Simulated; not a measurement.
**TlPd₃: a fit and a missing row**

TlPd₃, Pm-3m, a = 4.086 Å. The structure is a Materials Project entry; whether it is the stable form wasn't checked. The program: PBE, PAW, 420 eV, Γ-centred 10×10×10 mesh on 4 atoms, Gaussian smearing 0.10 eV; no spin polarisation. Shape and atoms are relaxed at each volume; pressure is positive in compression.

| V (Å³/atom) | P (GPa) |
| --- | --- |
| 15.007 | 24.13 |
| 15.519 | 16.22 |
| 16.030 | 9.71 |
| 16.542 | 4.36 |
| 17.054 | -0.02 |
| 17.565 | -3.61 |
| 18.077 | -6.55 |
| 18.759 | ? |

Task: Take V0 = 17.054 Å³/atom, count pressures from its P0 = -0.02 GPa, fit the third-order Birch–Murnaghan form to the other rows, and predict the missing pressure.

Result: With the Eulerian strain f = ½[(V0/V)^(2/3) − 1] and y = (P − P0)/[3f(1 + 2f)^(5/2)], the form is the line y = B0 + 1.5 B0 (B0′ − 4) f. Rows (f, y): 0.04449, 146.2; 0.03245, 142.6; 0.02107, 138.8; 0.01026, 135.3; -0.00974, 129.1; -0.01905, 125.9. Means f = 0.01325, y = 136.32; Σ(Δf)² = 0.002987, ΣΔfΔy = 0.9542; the slope is their ratio. y = 132.1 + 319.5 f GPa, so B0 = 132.1 GPa and B0′ = 4 + 2 × (319.5)/(3 × 132.1) = 5.61. At V = 18.759, f = -0.03078, y = 122.27 and P = -9.65 GPa. The run gave -9.61 GPa, so the fit is 0.04 GPa too low, a small miss on the scale of the series. The form still works here, 22 % of the fitted range beyond its end.

Spin–orbit coupling is left out, which can shift energies with elements as heavy as these.

Wall-clock times with 4 atoms in the input, where recorded: PBE fixed-volume relaxation (7 runs), 34 to 51 s each; PBE cell relaxation, 1.7 min. They ran on one thread (processor not recorded). Each time covers all that its run computed. The program was a development build.
